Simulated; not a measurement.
**NbRh under changes of volume**

One of the cells (15.249 Å³/atom); the others are scaled copies at fixed shape and fractional positions:

```xyz
4
Lattice="4.5100 0.0000 0.0000 0.0000 2.8130 0.0000 0.0000 0.0000 4.8080" Properties=species:S:1:pos:R:3 pbc="T T T"
Rh    3.3825    1.4065    1.5770
Rh    1.1275    1.4065    3.2310
Nb    3.3825    0.0000    3.9329
Nb    1.1275    0.0000    0.8751
```

| Quantity | Value |
| --- | --- |
| Program | unnamed code |
| Functional | PBEsol |
| Potentials or basis | built-in PAW |
| Cutoff | 420 eV (not typed: the program's choice for these potentials) |
| k mesh | 6 × 9 × 6 |
| Occupations | fermi-dirac, width 0.05 eV |
| Spin | no spin polarisation |

```tsv
volume (Å³/atom)	energy over the lowest point (meV/atom)	pressure (GPa)	largest force (eV/Å)
14.334	?	?	?
14.639	26.51	12.8	0.701
14.944	7.96	6.9	0.678
15.249	0.00	1.6	0.657
15.554	1.55	-3.1	0.638
15.859	11.63	-7.3	0.621
16.164	29.36	-11.1	0.604
```

**Question.** What does the run at 14.334 Å³/atom give?

**Answer.** Energy over the lowest point 56.85 meV/atom; pressure 19.3 GPa; largest force 0.726 eV/Å.

Worked out: A Birch-Murnaghan fit of order 3 (a polynomial in V^(-2/3)) to the other rows has its minimum at 15.35 Å³/atom with B0 = V·E''(V) = 242 GPa and B' = 4.5 at fixed shape and positions, which overstates the stiffness. It gives 56.88 meV/atom at 14.334 Å³/atom, against the run's 56.85, and -dE/dV = 19.3 GPa, against 19.3.

Energies are extrapolated to zero smearing.

Caveats: the PAW data sets come from PBE, with cores solved anew for the run's functional, which leaves a small shift of forces and pressure.

Time and hardware: 7 timed runs behind this (PBEsol single point; inputs of 4 atoms) needed 4 to 6.4 s of wall time each (median 4.8 s), on one thread of Intel Xeon at 2.3 GHz. Launch command: `dft run input.yaml --threads 1 --pin off --max-ram 3584MiB --backend cpu --events-out ev --progress --plain --runs-dir out`. The hosts were shared, and the program was a development build.
